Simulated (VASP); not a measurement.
TePd:

```
CELL_PARAMETERS angstrom
4.21416 0.00000 0.00000
-2.10708 3.64957 0.00000
0.00000 0.00000 5.73749
ATOMIC_POSITIONS crystal
Te 0.33333 0.66667 0.25000
Te 0.66667 0.33333 0.75000
Pd 0.00000 0.00000 0.00000
Pd 0.00000 0.00000 0.50000
```

| Item | Value |
| --- | --- |
| Program | VASP 6.6.1 |
| Task | relaxation of cell and atoms |
| Functional | r2SCAN |
| Potentials or basis | VASP PAW PBE potentials, release 64 (Te, Pd) |
| Cutoff | 600 eV |
| k mesh | 6 × 6 × 4 |
| Occupations | fermi-dirac, width 0.02 eV |
| Spin | no spin polarisation |

At the start: pressure -1.6 GPa; volume 22.06 Å³/atom.

Q: How do energy, volume and symmetry change on relaxing?

A: Over 5 steps the energy falls by 2.0 meV/atom and the volume is 21.72 Å³/atom (-1.5 %); space group P6_3/mmc (No. 194, to 0.05 Å).

The path:
```tsv
step	energy change (eV)	largest force (eV/Å)	pressure (GPa)	volume (Å³)
1	0.0000	0.0000	-1.62	88.24
2	0.0004	0.0000	1.87	85.42
3	-0.0075	0.0000	0.05	86.83
4	-0.0079	0.0000	0.03	86.86
5	-0.0080	0.0000	0.00	86.89
```

Final structure:
```cif
data_structure
_symmetry_space_group_name_H-M 'P 1'
_symmetry_Int_Tables_number 1
_cell_length_a 4.1809
_cell_length_b 4.1809
_cell_length_c 5.7398
_cell_angle_alpha 90.000
_cell_angle_beta 90.000
_cell_angle_gamma 120.000
_cell_volume 86.89
loop_
_atom_site_label
_atom_site_type_symbol
_atom_site_fract_x
_atom_site_fract_y
_atom_site_fract_z
_atom_site_occupancy
Te1 Te 0.33333 0.66667 0.25000 1
Te2 Te 0.66667 0.33333 0.75000 1
Pd1 Pd 0.00000 0.00000 0.00000 1
Pd2 Pd 0.00000 0.00000 0.50000 1
```

Caveat: the PAW data sets were made with another functional, which shifts forces and pressure a little.

The r2SCAN cell relaxation behind this (4 atoms in its input) took 4.1 min of wall time on one MPI rank of Intel Xeon 6975P-C (Granite Rapids). Launch command: `mpirun -np 1 vasp_std > vasp.out`. The host was shared with other jobs.
